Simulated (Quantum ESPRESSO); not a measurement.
# Ag2Pt3 in Quantum ESPRESSO: further runs

The runs below take Ag2Pt3 through work function, with PBE.

Program: Quantum ESPRESSO 7.5. These are calculated values, not measurements. Logs are shortened: lines on timing, memory, paths and dates and some standing lists are left out, and cuts for length are marked.

### Step 1. The slab as given

The cell holds a slab with vacuum, 5 atoms: a = 2.783 Å, b = 2.783 Å, c = 24.590 Å, α = 90.00°, β = 90.00°, γ = 120.00°.

### Step 2. Work function, PBE

File pw.in:

```
&CONTROL
  calculation = 'scf'
  prefix = 'pwscf'
  outdir = './tmp'
  pseudo_dir = './pseudo'
  tprnfor = .true.
  disk_io = 'low'
/
&SYSTEM
  ibrav = 0
  celldm(1) = 8
  nat = 5
  ntyp = 2
  ecutwfc = 84
  nbnd = 60
  occupations = 'smearing'
  smearing = 'fd'
  degauss = 0.00367493
/
&ELECTRONS
  conv_thr = 5d-09
  electron_maxstep = 150
  mixing_beta = 0.3
  mixing_mode = 'local-TF'
/
ATOMIC_SPECIES
Pt   195.0840 Pt.upf
Ag   107.8682 Ag.upf
CELL_PARAMETERS alat
  0.6573995316931   0.0000000000000   0.0000000000000
 -0.3286997658365   0.5693246948764   0.0000000000000
  0.0000000000000   0.0000000000000   5.8085960745642
ATOMIC_POSITIONS crystal
Pt     0.6666666700    0.3333333400    0.3049993870
Ag     0.0000000000    0.0000000000    0.4024996935
Pt     0.6666666700    0.3333333400    0.5000000000
Ag     0.0000000000    0.0000000000    0.5975003065
Pt     0.6666666700    0.3333333400    0.6950006130
K_POINTS automatic
11 11 1 0 0 0
```

File pp_density.in:

```
&INPUTPP
  prefix = 'pwscf'
  outdir = './tmp'
  filplot = 'density.dat'
  plot_num = 0
/
&PLOT
  nfile = 1
  filepp(1) = 'density.dat'
  iflag = 3
  output_format = 6
  fileout = 'density.cube'
/
```

File pp_potential.in:

```
&INPUTPP
  prefix = 'pwscf'
  outdir = './tmp'
  filplot = 'potential.dat'
  plot_num = 11
/
&PLOT
  nfile = 1
  filepp(1) = 'potential.dat'
  iflag = 3
  output_format = 6
  fileout = 'potential.cube'
/
```

File pp_elf.in:

```
&INPUTPP
  prefix = 'pwscf'
  outdir = './tmp'
  filplot = 'elf.dat'
  plot_num = 8
/
&PLOT
  nfile = 1
  filepp(1) = 'elf.dat'
  iflag = 3
  output_format = 6
  fileout = 'elf.cube'
/
```

Potentials or basis: PseudoDojo 0.4.1 SR PBE standard.

Run with:

```
$ OMP_NUM_THREADS=1 mpirun -n 2 pw.x -nk 2 -in pw.in > pw.out
$ OMP_NUM_THREADS=1 mpirun -n 1 pp.x -in pp_density.in > pp_density.out
$ OMP_NUM_THREADS=1 mpirun -n 1 pp.x -in pp_potential.in > pp_potential.out
$ OMP_NUM_THREADS=1 mpirun -n 1 pp.x -in pp_elf.in > pp_elf.out
```

pw.out:

```text
This program is part of the open-source Quantum ESPRESSO suite
     for quantum simulation of materials; please cite
         "P. Giannozzi et al., J. Phys.:Condens. Matter 21 395502 (2009);
         "P. Giannozzi et al., J. Phys.:Condens. Matter 29 465901 (2017);
         "P. Giannozzi et al., J. Chem. Phys. 152 154105 (2020);
     in publications or presentations arising from this work. More details at

     Message from routine setup:
     using ibrav=0 with symmetry is DISCOURAGED, use correct ibrav instead

     K-points division:     npool     =       2
     Subspace diagonalization in iterative solution of the eigenvalue problem:
     a serial algorithm will be used

     G-vector sticks info
     --------------------
     sticks:   dense  smooth     PW     G-vecs:    dense   smooth      PW
     Sum         649     649    187               116047   116047   18405

     Using Slab Decomposition

     bravais-lattice index     =            0
     lattice parameter (alat)  =       8.0000  a.u.
     unit-cell volume          =    1113.0907 (a.u.)^3
     number of atoms/cell      =            5
     number of atomic types    =            2
     number of electrons       =        92.00
     number of Kohn-Sham states=           60
     kinetic-energy cutoff     =      84.0000  Ry
     charge density cutoff     =     336.0000  Ry
     scf convergence threshold =      5.0E-09
     mixing beta               =       0.3000
     number of iterations used =            8  local-TF  mixing
     Exchange-correlation= PBE
                           (   1   4   3   4   0   0   0)

     celldm(1)=   8.000000  celldm(2)=   0.000000  celldm(3)=   0.000000
     celldm(4)=   0.000000  celldm(5)=   0.000000  celldm(6)=   0.000000

     crystal axes: (cart. coord. in units of alat)
               a(1) = (   0.657400   0.000000   0.000000 )
               a(2) = (  -0.328700   0.569325   0.000000 )
               a(3) = (   0.000000   0.000000   5.808596 )

     reciprocal axes: (cart. coord. in units 2 pi/alat)
               b(1) = (  1.521145  0.878233 -0.000000 )
               b(2) = (  0.000000  1.756467  0.000000 )
               b(3) = (  0.000000 -0.000000  0.172159 )

     PseudoPot. # 1 for Pt read from file:
     Pt.upf
     Pseudo is Norm-conserving + core correction, Zval = 18.0
     Generated using ONCVPSP code by D. R. Hamann
     Using radial grid of 1374 points,  8 beta functions with:
                l(1) =   0
                l(2) =   0
                l(3) =   1
                l(4) =   1
                l(5) =   2
                l(6) =   2
                l(7) =   3
                l(8) =   3

     PseudoPot. # 2 for Ag read from file:
     Ag.upf
     Pseudo is Norm-conserving + core correction, Zval = 19.0
     Generated using ONCVPSP code by D. R. Hamann
     Using radial grid of 1538 points,  6 beta functions with:
                l(1) =   0
                l(2) =   0
                l(3) =   1
                l(4) =   1
                l(5) =   2
                l(6) =   2

     atomic species   valence    mass     pseudopotential
     Pt               18.00   195.08400     Pt( 1.00)
     Ag               19.00   107.86820     Ag( 1.00)

     12 Sym. Ops. (no inversion) found

   Cartesian axes

     site n.     atom                  positions (alat units)
         1        Pt     tau(   1) = (   0.3286998   0.1897749   1.7716182  )
         2        Ag     tau(   2) = (   0.0000000   0.0000000   2.3379581  )
         3        Pt     tau(   3) = (   0.3286998   0.1897749   2.9042980  )
         4        Ag     tau(   4) = (   0.0000000   0.0000000   3.4706379  )
         5        Pt     tau(   5) = (   0.3286998   0.1897749   4.0369778  )

     number of k points=    16  Fermi-Dirac smearing, width (Ry)=  0.0037
                       cart. coord. in units 2pi/alat
        k(    1) = (   0.0000000   0.0000000   0.0000000), wk =   0.0165289
        k(    2) = (   0.0000000   0.1596788   0.0000000), wk =   0.0991736
        k(    3) = (   0.0000000   0.3193576   0.0000000), wk =   0.0991736
        k(    4) = (   0.0000000   0.4790364   0.0000000), wk =   0.0991736
        k(    5) = (   0.0000000   0.6387152   0.0000000), wk =   0.0991736
        k(    6) = (   0.0000000   0.7983941   0.0000000), wk =   0.0991736
[... 8 lines left out ...]
        k(   15) = (   0.4148577   0.7185547   0.0000000), wk =   0.0991736
        k(   16) = (   0.4148577   0.8782335   0.0000000), wk =   0.0991736

     Dense  grid:   116047 G-vectors     FFT dimensions: (  32,  32, 288)

     Initial potential from superposition of free atoms

     starting charge      91.9986, renormalised to      92.0000

     negative rho (up, down):  1.515E-05 0.000E+00
     Starting wfcs are   50 randomized atomic wfcs +   10 random wfcs

     Self-consistent Calculation

     iteration #  1     ecut=    84.00 Ry     beta= 0.30
     Davidson diagonalization with overlap
     ethr =  1.00E-02,  avg # of iterations =  7.2

     Threshold (ethr) on eigenvalues was too large:
     Diagonalizing with lowered threshold

     Davidson diagonalization with overlap
     ethr =  3.80E-04,  avg # of iterations =  1.5

     negative rho (up, down):  1.758E-04 0.000E+00

     total energy              =   -1403.61056908 Ry
     estimated scf accuracy    <       0.35593705 Ry

     iteration #  2     ecut=    84.00 Ry     beta= 0.30
     Davidson diagonalization with overlap
     ethr =  3.87E-04,  avg # of iterations =  1.0

     negative rho (up, down):  7.443E-04 0.000E+00

     total energy              =   -1403.54496867 Ry
     estimated scf accuracy    <       0.16165711 Ry

     iteration #  3     ecut=    84.00 Ry     beta= 0.30
     Davidson diagonalization with overlap
     ethr =  1.76E-04,  avg # of iterations =  2.6

     negative rho (up, down):  5.070E-04 0.000E+00

     total energy              =   -1403.57019727 Ry
     estimated scf accuracy    <       0.01391360 Ry

     iteration #  4     ecut=    84.00 Ry     beta= 0.30
     Davidson diagonalization with overlap
     ethr =  1.51E-05,  avg # of iterations =  4.8

     negative rho (up, down):  6.068E-04 0.000E+00

     total energy              =   -1403.57043268 Ry
     estimated scf accuracy    <       0.00953265 Ry

     iteration #  5     ecut=    84.00 Ry     beta= 0.30
     Davidson diagonalization with overlap
     ethr =  1.04E-05,  avg # of iterations =  1.0

     negative rho (up, down):  6.504E-04 0.000E+00

     total energy              =   -1403.57014233 Ry
     estimated scf accuracy    <       0.00171903 Ry

     iteration #  6     ecut=    84.00 Ry     beta= 0.30
     Davidson diagonalization with overlap
     ethr =  1.87E-06,  avg # of iterations =  3.8
[... 42 lines left out ...]
     iteration # 11     ecut=    84.00 Ry     beta= 0.30
     Davidson diagonalization with overlap
     ethr =  5.22E-09,  avg # of iterations =  1.9

     negative rho (up, down):  8.383E-05 0.000E+00

     total energy              =   -1403.57028781 Ry
     estimated scf accuracy    <       0.00000692 Ry

     iteration # 12     ecut=    84.00 Ry     beta= 0.30
     Davidson diagonalization with overlap
     ethr =  5.22E-09,  avg # of iterations =  3.7

     negative rho (up, down):  2.168E-05 0.000E+00

     total energy              =   -1403.57028746 Ry
     estimated scf accuracy    <       0.00000066 Ry

     iteration # 13     ecut=    84.00 Ry     beta= 0.30
     Davidson diagonalization with overlap
     ethr =  7.22E-10,  avg # of iterations =  2.9

     negative rho (up, down):  5.675E-06 0.000E+00

     total energy              =   -1403.57028742 Ry
     estimated scf accuracy    <       0.00000004 Ry

     iteration # 14     ecut=    84.00 Ry     beta= 0.30
     Davidson diagonalization with overlap
     ethr =  4.70E-11,  avg # of iterations =  2.9

     End of self-consistent calculation

          k = 0.0000 0.0000 0.0000 ( 14577 PWs)   bands (ev):

   -91.1631 -90.9612 -90.9612 -84.6729 -84.6728 -48.1292 -48.1273 -48.0738
   -48.0738 -48.0737 -48.0737 -45.2164 -45.2164 -45.1429 -45.0886 -45.0886
   -45.0886 -45.0886 -44.7519 -44.7519  -1.4652  -0.6612  -0.3339   0.6019
     0.6235   2.5441   2.5441   2.5698   2.5698   2.7301   2.7797   3.4698
     3.4698   3.6310   3.6310   3.7931   4.1072   4.1072   4.2938   4.2938
     4.4428   4.4428   4.7800   6.3084   6.3084   6.6294   6.6294   6.6303
     6.6303   6.8216   7.4622  12.0883  12.6271  12.9066  14.2171  14.8682
    16.7355  17.3148  19.8820  20.4263

          k = 0.0000 0.1597 0.0000 ( 14537 PWs)   bands (ev):

   -91.1615 -90.9595 -90.9595 -84.6713 -84.6713 -48.1271 -48.1254 -48.0892
   -48.0892 -48.0776 -48.0776 -45.2441 -45.2232 -45.1395 -45.1163 -45.1163
   -45.0954 -45.0954 -44.7485 -44.7485  -1.1866  -0.3795  -0.0426   0.8062
     0.8479   2.4516   2.4523   2.6828   2.7103   2.7324   2.8696   3.1010
     3.3410   3.5195   3.6203   3.8842   3.9976   4.1161   4.3135   4.4660
     4.5760   4.5809   4.7845   5.8557   5.8764   6.2702   6.5572   6.5862
     6.5878   7.6700   8.4361  12.2401  12.8375  13.0869  14.4461  15.0505
    16.9799  17.5112  20.1180  20.5940

          k = 0.0000 0.3194 0.0000 ( 14487 PWs)   bands (ev):

   -91.1570 -90.9551 -90.9551 -84.6670 -84.6670 -48.1306 -48.1305 -48.1215
   -48.1203 -48.0879 -48.0879 -45.3180 -45.2415 -45.1900 -45.1900 -45.1304
   -45.1137 -45.1137 -44.7394 -44.7394  -0.4317   0.3508   0.6866   1.2469
     1.3438   2.3079   2.3141   2.6132   2.6552   2.8395   3.0510   3.0699
     3.1024   3.5328   3.5534   3.7180   3.8622   3.8748   4.6254   4.8857
     4.9011   5.0259   5.0719   5.2400   5.3046   6.1605   6.4704   6.4860
     7.0215   8.6016   9.9388  12.6904  13.4653  13.6635  15.1132  15.5913
    17.6471  18.0730  20.7880  20.9321

          k = 0.0000 0.4790 0.0000 ( 14473 PWs)   bands (ev):

   -91.1512 -90.9492 -90.9492 -84.6614 -84.6614 -48.1846 -48.1843 -48.1142
   -48.1136 -48.1014 -48.1014 -45.4139 -45.2856 -45.2856 -45.2654 -45.1375
   -45.1375 -45.1185 -44.7274 -44.7274   0.4459   0.9935   1.1891   1.3345
     1.4524   2.0983   2.3332   2.4634   2.6135   3.0431   3.0519   3.3690
     3.4889   3.6361   3.6664   4.0259   4.0733   4.3726   4.3743   4.7387
     5.1682   5.6829   5.7699   5.8625   5.9168   6.0320   6.3272   6.3723
     7.6417   9.5139  11.5955  13.4669  14.4934  14.6643  16.1262  16.4180
    17.8214  18.1205  18.8260  19.1024

          k = 0.0000 0.6387 0.0000 ( 14462 PWs)   bands (ev):
[... 100 lines left out ...]
   -91.1412 -90.9392 -90.9392 -84.6519 -84.6519 -48.2460 -48.2456 -48.1554
   -48.1554 -48.1022 -48.1017 -45.5222 -45.3937 -45.3937 -45.3615 -45.2334
   -45.2334 -45.0981 -44.7068 -44.7068   1.2360   1.3305   1.4268   1.5508
     1.8712   1.9768   2.4760   2.5030   2.6625   2.6785   2.9770   3.4334
     3.4768   3.8348   4.3230   4.5193   5.1192   5.1224   5.3645   5.5451
     5.5597   5.6775   5.8130   6.0607   6.3268   9.4327   9.6732  10.7350
    11.3039  11.6116  13.0982  13.4206  13.7175  14.9801  15.7762  15.9175
    16.2635  17.0793  17.8831  18.3657

          k = 0.4149 0.7186 0.0000 ( 14462 PWs)   bands (ev):

   -91.1409 -90.9389 -90.9389 -84.6516 -84.6516 -48.2317 -48.2314 -48.1726
   -48.1725 -48.1019 -48.1014 -45.4970 -45.3921 -45.3685 -45.3685 -45.2639
   -45.2639 -45.0976 -44.7063 -44.7063   1.4999   1.5717   1.8631   1.8950
     2.0582   2.0671   2.3616   2.4259   2.5964   2.7185   3.2516   3.3841
     3.6427   3.9746   4.1964   4.2702   4.2918   4.5384   4.9312   5.1887
     5.3028   5.4419   5.7360   6.0833   6.3326   9.4687   9.7949  10.8714
    11.7789  13.0489  13.3390  13.9281  14.4290  14.6552  15.2192  15.9592
    16.7436  16.8648  17.2118  18.0318

          k = 0.4149 0.8782 0.0000 ( 14438 PWs)   bands (ev):

   -91.1398 -90.9378 -90.9378 -84.6506 -84.6506 -48.2269 -48.2267 -48.1899
   -48.1897 -48.1007 -48.1001 -45.4885 -45.4228 -45.3601 -45.3601 -45.2945
   -45.2945 -45.0954 -44.7040 -44.7040   1.5929   1.6102   1.9440   2.0277
     2.1052   2.1686   2.1935   2.2854   2.6006   2.7321   3.3628   3.4718
     3.7859   4.0079   4.3093   4.3357   4.4538   4.5316   4.9028   5.2252
     5.2794   5.3045   5.7735   6.1073   6.2975  10.8653  11.2030  11.5295
    12.4485  12.6024  13.2008  13.3979  13.4782  14.5516  15.2466  15.3053
    16.0245  16.6701  17.2256  17.4534

     the Fermi energy is     6.8007 ev

!    total energy              =   -1403.57028740 Ry
     estimated scf accuracy    <          3.8E-09 Ry
     smearing contrib. (-TS)   =      -0.00255890 Ry
     internal energy E=F+TS    =   -1403.56772850 Ry

     The total energy is F=E-TS. E is the sum of the following terms:
     one-electron contribution =   -9781.27279484 Ry
     hartree contribution      =    4903.80038028 Ry
     xc contribution           =    -235.17189710 Ry
     ewald contribution        =    3709.07658316 Ry

     convergence has been achieved in  14 iterations

     Forces acting on atoms (cartesian axes, Ry/au):

     atom    1 type  1   force =    -0.00000000   -0.00000000   -0.00103970
     atom    2 type  2   force =    -0.00000000    0.00000000   -0.00364243
     atom    3 type  1   force =     0.00000000    0.00000000    0.00000000
     atom    4 type  2   force =     0.00000000    0.00000000    0.00364243
     atom    5 type  1   force =     0.00000000   -0.00000000    0.00103970

     Total force =     0.005357     Total SCF correction =     0.000556
     SCF correction compared to forces is large: reduce conv_thr to get better values

=------------------------------------------------------------------------------=
   JOB DONE.
=------------------------------------------------------------------------------=
```

Wall time 2.3 min (2 MPI ranks of Arm Neoverse V2, shared host); peak memory 0.66 GiB.

Results:

- Free energy: -19096.5466 eV
- Largest force: 0.094 eV/Å
- Band gap on the k mesh: none (metal or under the smearing width)
- Work function of the upper face: 5.80 eV
- Work function of the lower face: 5.80 eV

Forces on the atoms (eV/Å):
```
Pt   0.000  0.000 -0.027
Ag   0.000  0.000 -0.094
Pt   0.000  0.000  0.000
Ag   0.000  0.000  0.094
Pt   0.000  0.000  0.027
```

(Continued in part 2 of 3.)
